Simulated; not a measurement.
# SrMoO4: equation of state with PBE

The system is SrMoO4.

```
Mo Sr O
1.0
    -2.70132    2.70132    6.02056
     2.70132   -2.70132    6.02056
     2.70132    2.70132   -6.02056
Mo Sr O
2 2 8
Direct
  0.50000 0.50000 0.00000
  0.25000 0.75000 0.50000
  0.00000 0.00000 0.00000
  0.75000 0.25000 0.50000
  0.56050 0.96511 0.86821
  0.44229 0.81050 0.09539
  0.09690 0.69229 0.13179
  0.71511 0.34690 0.90461
  0.18950 0.28489 0.63179
  0.30771 0.43950 0.40461
  0.65310 0.55771 0.36821
  0.03489 0.90310 0.59539
```

* Program: an electronic-structure code
* Task: equation of state
* Functional: PBE
* Potentials or basis: built-in PAW
* Cutoff: 420 eV
* Density cutoff: 1680 eV
* k mesh: 7 × 7 × 7
* Occupations: fermi-dirac, width 0.05 eV
* Spin: no spin polarisation

- Equilibrium volume: 15.67 Å³/atom (rough: see the caveat)
- Bulk modulus at fixed shape and positions: 139 GPa (rough)

Energy against volume, from the lowest point:
| volume (Å³/atom) | energy (meV/atom) |
| --- | --- |
| 13.766 | 125.66 |
| 14.059 | 86.61 |
| 14.351 | 55.77 |
| 14.644 | 32.36 |
| 14.937 | 15.68 |
| 15.230 | 5.07 |
| 15.523 | 0.00 |

All runs of the series together: 53 s on 4 threads of Arm Neoverse V2 (shared host).

Caveat: the minimum lies near or beyond the end of the volumes run; the cell was scaled at fixed shape and fractional positions, which overstates the stiffness of a crystal with free parameters, most of all of layers and chains.
